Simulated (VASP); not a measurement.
# TiSe2 (P-3m1) in VASP: a series of runs

The runs below take TiSe2 through single point, with LDA.

The COD entry that gives the cell may itself be a prediction, so a difference from it is no test against experiment.

All numbers are computed with VASP 6.6.1; they aren't measurements. Logs are shortened: lines on timing, memory, paths and dates and some standing lists are left out, and cuts for length are marked.

## 1. The crystal as given

It takes space group P-3m1 (No. 164, trigonal). The conventional cell has a = 3.536 Å, b = 3.536 Å, c = 6.004 Å, α = 90.00°, β = 90.00°, γ = 120.00°. Se (site symmetry 3m) is surrounded by 3 Ti at 2.55 Å. Around Ti (site symmetry -3m) lie 6 Se at 2.55 Å.

## 2. Single point, LDA, spin-orbit coupling, no magnetisation

INCAR

```
SYSTEM = TiSe2
PREC     = Accurate       ! precision mode
ENCUT    = 400            ! plane-wave cutoff, eV
EDIFF    = 1E-5           ! SCF threshold, eV
ISMEAR   = 0              ! smearing method
SIGMA    = 0.02           ! smearing width, eV
LREAL    = .FALSE.        ! projectors in reciprocal space
LASPH    = .TRUE.         ! aspherical terms in the spheres
NELM     = 100            ! most SCF steps
ALGO     = Normal         ! electronic algorithm
ISIF     = 2              ! what is computed and relaxed
LWAVE    = .FALSE.        ! write WAVECAR
LCHARG   = .FALSE.        ! write CHGCAR
MAGMOM   = 0 0 0 0 0 0 0 0 0 ! initial moments
LORBIT   = 11             ! projections on sites
LSORBIT  = .TRUE.         ! spin-orbit coupling
GGA_COMPAT= .FALSE.      
LMAXMIX  = 4              ! l up to which the mixer works
GGA      = CA             ! functional
NBANDS   = 40             ! bands
```

KPOINTS

```
Automatic mesh
0
G
  8 8 4
  0 0 0
```

POSCAR

```
TiSe2
1.0
    3.5360000000      0.0000000000      0.0000000000
   -1.7680000000      3.0622658278      0.0000000000
    0.0000000000      0.0000000000      6.0040000000
Se Ti
2 1
Direct
    0.6666666667      0.3333333333      0.7448000000
    0.3333333333      0.6666666667      0.2552000000
    0.0000000000      0.0000000000      0.0000000000
```

Potentials or basis: VASP PAW LDA potentials, release 64 (Se, Ti_sv).

Command:

```bash
$ cat potpaw_LDA.64/Se/POTCAR potpaw_LDA.64/Ti_sv/POTCAR > POTCAR
$ mpirun -np 1 vasp_ncl > vasp.out
```

OUTCAR:

```text
SYSTEM = TiSe2
   PREC = Accurate
   ENCUT = 400
   EDIFF = 1E-5
   ISMEAR = 0
   LREAL = .FALSE.
   LASPH = .TRUE.
   NELM = 100
   ISIF = 2
   LORBIT = 11
   LSORBIT = .TRUE.
   GGA = CA

 Found     35 irreducible k-points:

 Following reciprocal coordinates:
            Coordinates               Weight
  0.000000  0.000000  0.000000      1.000000
  0.125000 -0.000000  0.000000      6.000000
  0.250000 -0.000000  0.000000      6.000000
  0.375000 -0.000000  0.000000      6.000000
  0.500000 -0.000000  0.000000      3.000000
  0.125000  0.125000  0.000000      6.000000
   k-points           NKPTS =     35   k-points in BZ     NKDIM =     35   number of bands    NBANDS=     40
   number of dos      NEDOS =    301   number of ions     NIONS =      3
   total plane-waves  NPLWV =  23040
   dimension x,y,z NGX =    24 NGY =   24 NGZ =   40
   dimension x,y,z NGXF=    48 NGYF=   48 NGZF=   80
   ions per type =               2   1
   NGX,Y,Z   is equivalent  to a cutoff of  11.28, 11.28, 11.08 a.u.
   NGXF,Y,Z  is equivalent  to a cutoff of  22.57, 22.57, 22.15 a.u.
 SYSTEM =  TiSe2
   PREC   = accura    normal or accurate (medium, high low for compatibility)
   ISTART =      0    job   : 0-new  1-cont  2-samecut
   ICHARG =      2    charge: 1-file 2-atom 10-const
   ISPIN  =      1    spin polarized calculation?
   LNONCOLLINEAR =      T non collinear calculations
   LSORBIT =      T    spin-orbit coupling
   LASPH  =      T    aspherical Exc in radial PAW
   ENCUT  =  400.0 eV  29.40 Ry    5.42 a.u.   5.77  5.77  9.79*2*pi/ulx,y,z
   NELM   =    100;   NELMIN=  2; NELMDL= -5     # of ELM steps
   EDIFF  = 0.1E-04   stopping-criterion for ELM
   LREAL  =      F    real-space projection
   EDIFFG = 0.1E-03   stopping-criterion for IOM
   NSW    =      0    number of steps for IOM
   IBRION =     -1    ionic relax: 0-MD 1-quasi-New 2-CG
   NFREE  =      0    steps in history (QN), initial steepest desc. (CG)
   ISIF   =      2    stress and relaxation
   ISYM   =      2    0-nonsym 1-usesym 2-fastsym
   POTIM  = 0.5000    time-step for ionic-motion
   TEBEG  =    0.0;   TEEND  =   0.0 temperature during run
   PSTRESS=    0.0 pullay stress
   NELECT =      24.0000    total number of electrons
   NUPDOWN=      -1.0000    fix difference up-down
   EMIN   =  10.00;   EMAX   =-10.00  energy-range for DOS
   EFERMI =   0.00;   METHOD = LEGACY
   ISMEAR =     0;   SIGMA  =   0.02  broadening in eV -4-tet -1-fermi 0-gaus
   EFERMI_NEDOS =   21; number of points for ismear=-14 and -15
   IALGO  =     38    algorithm
   IMIX   =      4    mixing-type and parameters
     AMIX     =   0.40;   BMIX     =  1.00
     AMIX_MAG =   1.60;   BMIX_MAG =  1.00
  volume/ion in A,a.u.               =      21.67       146.24
  Fermi-wavevector in a.u.,A,eV,Ry     =   1.174393  2.219280 18.765127  1.379198
[... 283 lines left out ...]
  external PRESSURE =     -47.4459682 kB  Pullay stress =       0.0000000 kB

 VOLUME and BASIS-vectors are now :
 -----------------------------------------------------------------------------
  energy-cutoff  :      400.00
  volume of cell :       65.01
      direct lattice vectors                 reciprocal lattice vectors
     3.536000000  0.000000000  0.000000000     0.282805430  0.163277791  0.000000000
    -1.768000000  3.062265828  0.000000000     0.000000000  0.326555582  0.000000000
     0.000000000  0.000000000  6.004000000     0.000000000  0.000000000  0.166555630

 POSITION                                       TOTAL-FORCE (eV/Angst)
 -----------------------------------------------------------------------------------
      1.76800      1.02076      4.47178        -0.000000      0.000000      0.233298
     -0.00000      2.04151      1.53222         0.000000      0.000000     -0.233298
      0.00000      0.00000      0.00000        -0.000000      0.000000      0.000000
 -----------------------------------------------------------------------------------
    total drift:                                0.000000     -0.000000      0.000000

  FREE ENERGIE OF THE ION-ELECTRON SYSTEM (eV)
  ---------------------------------------------------
  free  energy   TOTEN  =       -20.3228858441 eV

  energy  without entropy=      -20.3223615828  energy(sigma->0) =      -20.32262371

 Spin-Orbit-Coupling matrix elements

 Ion:    1  E_soc:     -0.0446771
 l=   1
     0.0000000    -0.0076151    -0.0071173
    -0.0076151     0.0000000    -0.0076151
    -0.0071173    -0.0076151     0.0000000
 l=   2
     0.0000000    -0.0000001     0.0000000    -0.0000001     0.0000009
    -0.0000001     0.0000000     0.0000023     0.0000038    -0.0000001
     0.0000000     0.0000023     0.0000000     0.0000023     0.0000000
    -0.0000001     0.0000038     0.0000023     0.0000000    -0.0000001
     0.0000009    -0.0000001     0.0000000    -0.0000001     0.0000000
 l=   3
     0.0000000     0.0000000     0.0000000     0.0000000     0.0000000     0.0000000     0.0000000
     0.0000000     0.0000000     0.0000000     0.0000000     0.0000000     0.0000000     0.0000000
     0.0000000     0.0000000     0.0000000     0.0000000     0.0000000     0.0000000     0.0000000
     0.0000000     0.0000000     0.0000000     0.0000000     0.0000000     0.0000000     0.0000000
[... 29 lines left out ...]
 l=   2
     0.0000000    -0.0000793     0.0000000    -0.0000793    -0.0001391
    -0.0000793     0.0000000    -0.0001304    -0.0001461    -0.0000793
     0.0000000    -0.0001304     0.0000000    -0.0001304     0.0000000
    -0.0000793    -0.0001461    -0.0001304     0.0000000    -0.0000793
    -0.0001391    -0.0000793     0.0000000    -0.0000793     0.0000000
 l=   3
     0.0000000     0.0000000     0.0000000     0.0000000     0.0000000     0.0000000     0.0000000
     0.0000000     0.0000000     0.0000000     0.0000000     0.0000000     0.0000000     0.0000000
     0.0000000     0.0000000     0.0000000     0.0000000     0.0000000     0.0000000     0.0000000
     0.0000000     0.0000000     0.0000000     0.0000000     0.0000000     0.0000000     0.0000000
     0.0000000     0.0000000     0.0000000     0.0000000     0.0000000     0.0000000     0.0000000
     0.0000000     0.0000000     0.0000000     0.0000000     0.0000000     0.0000000     0.0000000
     0.0000000     0.0000000     0.0000000     0.0000000     0.0000000     0.0000000     0.0000000

 total charge

# of ion       s       p       d       tot
------------------------------------------
    1        1.476   2.343   0.035   3.855
    2        1.476   2.343   0.035   3.855
    3        2.180   6.159   1.865  10.205
--------------------------------------------------
tot          5.133  10.846   1.936  17.914

 magnetization (x)

# of ion       s       p       d       tot
------------------------------------------
    1        0.000   0.000   0.000   0.000
    2        0.000   0.000  -0.000   0.000
    3       -0.000  -0.000   0.000  -0.000
--------------------------------------------------
tot          0.000   0.000  -0.000   0.000

 magnetization (y)

# of ion       s       p       d       tot
------------------------------------------
    1        0.000   0.000   0.000   0.000
    2        0.000  -0.000   0.000  -0.000
    3        0.000   0.000  -0.000  -0.000
--------------------------------------------------
tot          0.000  -0.000  -0.000  -0.000

 magnetization (z)

# of ion       s       p       d       tot
------------------------------------------
    1        0.000   0.000   0.000   0.000
    2        0.000   0.000   0.000   0.000
    3        0.000   0.000   0.000   0.000
--------------------------------------------------
tot          0.000   0.000   0.000   0.000
```

OSZICAR:

```text
N       E                     dE             d eps       ncg     rms          rms(c)
DAV:   1     0.217741496659E+03    0.21774E+03   -0.91844E+03  2816   0.984E+02
DAV:   2     0.207084924082E+01   -0.21567E+03   -0.20307E+03  2976   0.309E+02
DAV:   3    -0.217413737443E+02   -0.23812E+02   -0.23078E+02  4056   0.101E+02
DAV:   4    -0.233514285917E+02   -0.16101E+01   -0.15973E+01  4120   0.222E+01
DAV:   5    -0.234214791107E+02   -0.70051E-01   -0.70044E-01  3584   0.321E+00    0.125E+01
DAV:   6    -0.221271291456E+02    0.12943E+01   -0.65917E+00  3560   0.393E+01    0.118E+01
DAV:   7    -0.206441183867E+02    0.14830E+01   -0.49597E+00  3224   0.314E+01    0.508E+00
DAV:   8    -0.203382351011E+02    0.30588E+00   -0.66608E-01  3256   0.105E+01    0.138E+00
DAV:   9    -0.203378279932E+02    0.40711E-03   -0.96810E-02  3224   0.205E+00    0.108E+00
DAV:  10    -0.203230476552E+02    0.14780E-01   -0.14706E-02  3464   0.175E+00    0.351E-01
DAV:  11    -0.203229338986E+02    0.11376E-03   -0.27957E-03  3344   0.449E-01    0.125E-01
DAV:  12    -0.203229652381E+02   -0.31340E-04   -0.27155E-04  3536   0.171E-01    0.790E-02
DAV:  13    -0.203228908284E+02    0.74410E-04   -0.69896E-05  3376   0.126E-01    0.243E-02
DAV:  14    -0.203228858441E+02    0.49843E-05   -0.21683E-05  2976   0.370E-02
   1 F= -.20322886E+02 E0= -.20322624E+02  d E =-.524261E-03  mag=    -0.0000    -0.0000    -0.0000
```

Wall time 44 s (1 thread of Intel Xeon 6975P-C (Granite Rapids), shared host); peak memory 0.26 GiB.

The run converged, but some of its settings lie outside the range that counts as converged, so its numbers aren't taken as properties of the crystal.

Results:

```yaml
Free_energy: -20.3229 eV
Pressure: -4.7 GPa
Largest_force: 0.233 eV/Å
Valence_electrons_inside_the_program's_atomic_spheres: Se 3.85; Ti 10.21
```

## 3. Single point, LDA, spin-orbit coupling, no magnetisation

INCAR: that of step 2 with these lines changed.

```diff
@@ -3,6 +3,6 @@
 ENCUT    = 400            ! plane-wave cutoff, eV
-EDIFF    = 1E-5           ! SCF threshold, eV
+EDIFF    = 1E-7           ! SCF threshold, eV
 ISMEAR   = 0              ! smearing method
 SIGMA    = 0.02           ! smearing width, eV
-LREAL    = .FALSE.        ! projectors in reciprocal space
+LREAL    = Auto         
 LASPH    = .TRUE.         ! aspherical terms in the spheres
```

KPOINTS is that of step 2.

POSCAR is that of step 2.

Potentials or basis: VASP PAW LDA potentials, release 64 (Se, Ti_sv).

Command:

```bash
$ cat potpaw_LDA.64/Se/POTCAR potpaw_LDA.64/Ti_sv/POTCAR > POTCAR
$ mpirun -np 1 vasp_ncl > vasp.out
```

It took 79 s on 1 thread of Intel Xeon 6975P-C (Granite Rapids), shared host; peak memory 0.25 GiB.

These settings aren't checked as converged: the numbers below hold their error.

What came out:

| Quantity | Value |
| --- | --- |
| Free energy | -20.3229 eV |
| Pressure | -4.8 GPa |
| Largest force | 0.213 eV/Å |
| Valence electrons inside the program's atomic spheres | Se 3.85; Ti 10.20 |

## 4. Single point, LDA, spin-orbit coupling, no magnetisation

INCAR: that of step 3 with these lines changed.

```diff
@@ -5,4 +5,4 @@
 ISMEAR   = 0              ! smearing method
-SIGMA    = 0.02           ! smearing width, eV
-LREAL    = Auto         
+SIGMA    = 0.2            ! smearing width, eV
+LREAL    = .FALSE.        ! projectors in reciprocal space
 LASPH    = .TRUE.         ! aspherical terms in the spheres
```

KPOINTS is that of step 3.

POSCAR is that of step 3.

Command:

```bash
$ cat potpaw_LDA.64/Se/POTCAR potpaw_LDA.64/Ti_sv/POTCAR > POTCAR
$ mpirun -np 1 vasp_ncl > vasp.out
```

Run time: 56 s. Hardware: 1 thread of Intel Xeon 6975P-C (Granite Rapids), shared host; peak memory 0.25 GiB.

These settings aren't checked as converged: the numbers below hold their error.

What came out:

* Free energy: -20.3327 eV
* Pressure: -4.7 GPa
* Largest force: 0.234 eV/Å
* Valence electrons inside the program's atomic spheres: Se 3.86; Ti 10.20

## 5. Single point, LDA, spin-orbit coupling, no magnetisation

INCAR: that of step 4 with these lines changed.

```diff
@@ -2,6 +2,6 @@
 PREC     = Accurate       ! precision mode
-ENCUT    = 400            ! plane-wave cutoff, eV
+ENCUT    = 340            ! plane-wave cutoff, eV
 EDIFF    = 1E-7           ! SCF threshold, eV
 ISMEAR   = 0              ! smearing method
-SIGMA    = 0.2            ! smearing width, eV
+SIGMA    = 0.02           ! smearing width, eV
 LREAL    = .FALSE.        ! projectors in reciprocal space
```

KPOINTS

```
Automatic mesh
0
G
  9 9 5
  0 0 0
```

POSCAR is that of step 4.

Command:

```bash
$ cat potpaw_LDA.64/Se/POTCAR potpaw_LDA.64/Ti_sv/POTCAR > POTCAR
$ mpirun -np 1 vasp_ncl > vasp.out
```

It took 69 s on 1 thread of Intel Xeon 6975P-C (Granite Rapids), shared host; peak memory 0.26 GiB.

These settings aren't checked as converged: the numbers below hold their error.

What came out:

* Free energy: -20.3212 eV
* Pressure: -4.7 GPa
* Largest force: 0.229 eV/Å
* Valence electrons inside the program's atomic spheres: Se 3.85; Ti 10.20

Caveat: the cutoff is under 1.25 times the usual one of these potentials, so pressure, stress and relaxed cells hold a basis-set (Pulay) error.

## 6. Single point, LDA, spin-orbit coupling, no magnetisation

INCAR: that of step 5 with these lines changed.

```diff
@@ -2,3 +2,3 @@
 PREC     = Accurate       ! precision mode
-ENCUT    = 340            ! plane-wave cutoff, eV
+ENCUT    = 400            ! plane-wave cutoff, eV
 EDIFF    = 1E-7           ! SCF threshold, eV
```

KPOINTS is that of step 5.

POSCAR is that of step 5.

Potentials or basis: VASP PAW LDA potentials, release 64 (Se, Ti_sv).

Command:

```bash
$ cat potpaw_LDA.64/Se/POTCAR potpaw_LDA.64/Ti_sv/POTCAR > POTCAR
$ mpirun -np 1 vasp_ncl > vasp.out
```

Run time: 83 s. Hardware: 1 thread of Intel Xeon 6975P-C (Granite Rapids), shared host; peak memory 0.28 GiB.

These settings aren't checked as converged: the numbers below hold their error.

What came out:

```yaml
Free_energy: -20.3235 eV
Pressure: -4.7 GPa
Largest_force: 0.237 eV/Å
Valence_electrons_inside_the_program's_atomic_spheres: Se 3.86; Ti 10.20
```
